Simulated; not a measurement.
**Compressing AlCu: a fit and a missing row**

AlCu, Pm-3m, a = 2.956 Å. The structure is a Materials Project entry; whether it is the stable form wasn't checked. The program: PBEsol, PAW, 420 eV, Γ-centred 14×14×14 mesh on 2 atoms, Gaussian smearing 0.10 eV; no spin polarisation. Symmetry fixes shape and atoms, so the cell is only scaled; pressure is positive in compression.

| V (Å³/atom) | P (GPa) |
| --- | --- |
| 11.365 | ? |
| 11.752 | 15.02 |
| 12.140 | 9.13 |
| 12.527 | 4.17 |
| 12.915 | 0.00 |
| 13.302 | -3.53 |
| 13.690 | -6.51 |
| 14.206 | -9.78 |

Question: Take V0 = 12.915 Å³/atom, fit the third-order Birch–Murnaghan form to the other rows, and predict the missing pressure.

Answer: With the Eulerian strain f = ½[(V0/V)^(2/3) − 1] and y = P/[3f(1 + 2f)^(5/2)], the form is the line y = B0 + 1.5 B0 (B0′ − 4) f. Rows (f, y): 0.03247, 131.8; 0.02106, 130.3; 0.01027, 128.6; -0.00975, 126.8; -0.01905, 125.5; -0.03077, 124.2. Means f = 0.0007050, y = 127.87; Σ(Δf)² = 0.003005, ΣΔfΔy = 0.3548; the slope is their ratio. y = 127.8 + 118.1 f GPa, so B0 = 127.8 GPa and B0′ = 4 + 2 × (118.1)/(3 × 127.8) = 4.62. At V = 11.365, f = 0.04449, y = 133.05 and P = 21.98 GPa. The run gave 22.00 GPa, so the fit is 0.02 GPa too low, a small miss on the scale of the series.

The compression curve is smooth and asymmetric: shrinking the cell costs more pressure than an equal expansion releases. The normalised pressure y rises with strain in every fitted row, which is why B0′ comes out above 4, the value at which the third-order term vanishes. The bulk modulus of 127.8 GPa lies between those of elemental aluminium and copper, as expected for a metal in which a compressible sp electron gas shares the volume with filled, fairly stiff Cu 3d shells. On compression the kinetic energy of the electron gas rises and the overlap repulsion involving the d shells grows, which probably accounts for most of the stiffening.

The missing row lies beyond the compressed end of the fitted range, so the close match tests a short extrapolation, not just interpolation. It supports a regular equation of state for this cubic cell, with no sign of an abrupt electronic change. Equiatomic AlCu is known at ambient conditions as a monoclinic phase, so the fitted modulus shouldn't be read as a prediction for that material.

Wall-clock times with 2 atoms in the input, where recorded: PBEsol single point (7 runs), 1.8 to 3 s each; PBEsol cell relaxation, 11 s. They ran on one thread of AMD EPYC 7R43 (Zen 3). Launch command: `dft run input.yaml --threads 1 --pin off --max-ram 2560MiB --backend cpu --events-out ev --progress --plain --runs-dir out`. Each time covers all that its run computed. The hosts were shared with other jobs. The program was a development build.
